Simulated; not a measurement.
# RbCaBr3: clamped-ion strain scan

These are results of DFT PBEsol, scalar-relativistic, plane waves, PAW, not measurements. Cutoff 420 eV, Γ-centred 4×4×4 k-points, Gaussian smearing of 0.05 eV. No spin polarisation. Energies are free energies at this smearing, counted from the undisturbed cell; pressure is positive in compression.

Reference structure (as given, not relaxed at this level; it stands at -1.2 GPa, and it needn't be the usual structure):

```yaml
crystal:
  lattice:
    - [5.73669, 0.00000, 0.00000]
    - [0.00000, 5.73669, 0.00000]
    - [0.00000, 0.00000, 5.73669]
  atoms:
    - { symbol: Rb, position: [0.50000, 0.50000, 0.50000] }
    - { symbol: Ca, position: [0.00000, 0.00000, 0.00000] }
    - { symbol: Br, position: [0.50000, 0.00000, 0.00000] }
    - { symbol: Br, position: [0.00000, 0.50000, 0.00000] }
    - { symbol: Br, position: [0.00000, 0.00000, 0.50000] }
```

The cell is strained by ε times the Voigt pattern (0, 0, 0, 0, 0, 1) (xx, yy, zz, yz, xz, xy; engineering shear) with fractional coordinates fixed.

```tsv
ε	ΔE (meV/atom)	stress summed along the pattern (GPa, tension positive)	pressure (GPa)	gap on the mesh (eV)
-0.0200	0.3	-0.13	-1.2	3.93
-0.0100	?	-0.06	-1.2	3.93
0.0000	0.0	0.00	-1.2	3.93
0.0050	0.0	0.03	-1.2	3.93
0.0075	0.0	0.05	-1.2	3.93
0.0125	0.1	0.08	-1.2	3.93
0.0150	0.2	0.10	-1.2	3.93
0.0175	0.2	0.11	-1.2	3.93
```

By symmetry 0.0200 repeats -0.0200, -0.0150 repeats 0.0150, 0.0100 repeats -0.0100, -0.0050 repeats 0.0050 in energy; the slope of the energy along the path changes sign there.

Question: Give the withheld values.

Answer: ΔE (meV/atom) at ε = -0.0100: 0.1.

Symmetry holds off the tilts and polar distortions that many cubic perovskites undergo.

Run times: 8 of the runs behind this (PBEsol single point; inputs of 5 atoms) took 1.2 to 3.1 s of wall time each (median 2.5 s), on one thread (processor not recorded). Launch command: `dft run input.yaml --threads 1 --pin off --max-ram 1228MiB --backend cpu --events-out ev --progress --plain --runs-dir out`. The program was a development build.
